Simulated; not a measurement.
Nb2O5: enthalpy against pressure

Nb2O5, C2/m, a = 12.868 Å, b = 3.820 Å, c = 3.958 Å, β = 90.7°. The structure is a Materials Project entry; whether it is the stable form wasn't checked. The program: PBEsol, PAW, 420 eV, Γ-centred 8×8×8 mesh on 7 atoms, Gaussian smearing 0.02 eV; no spin polarisation. Cell and atoms are relaxed at each pressure, and no other structure is tried, so the rows at high pressure may lie past a change of phase. y is the enthalpy over the state at zero pressure; there V0 = 13.899 Å³/atom. The pressures are the targets, met within 0.04 GPa.

```tsv
P (GPa)	y (eV/atom)
-2.0	?
0.0	0.0000
2.0	0.1724
5.0	0.4275
10.0	0.8440
20.0	1.6495
```

Question: Fit y = c1 P + c2 P² + c3 P³ to the other rows, say what c1 and c2 mean, and predict the missing value.

Answer: Least squares on the rows shown. y = 0.086689 P − 0.00024715 P² + 1.8212×10⁻⁶ P³. Since dH/dP = V, c1 is V0: 0.086689 eV/GPa × 160.2 = 13.888 Å³ against 13.899; c2 = −V0/(2B0) gives B0 = 175 GPa, where a Birch–Murnaghan fit to the volumes of the same runs (not shown) gives 159 GPa: a cubic over this range folds the higher terms into c2. At P = -2.0 the fit asked for gives -0.1744 eV/atom. The run gave -0.1746 eV/atom, so the fit is 0.0002 eV/atom too high, a small miss on the scale of the series.

Time and hardware: 11 of the runs behind this (inputs of 7 atoms) took 13 s to 2.4 min of wall time each (median 42 s), on 2 threads of Intel Xeon 6975P-C (Granite Rapids) or Intel Xeon at 2.7 GHz. Of these: PBEsol cell relaxation, 2.4 min. The hosts were shared, and the program was a development build.
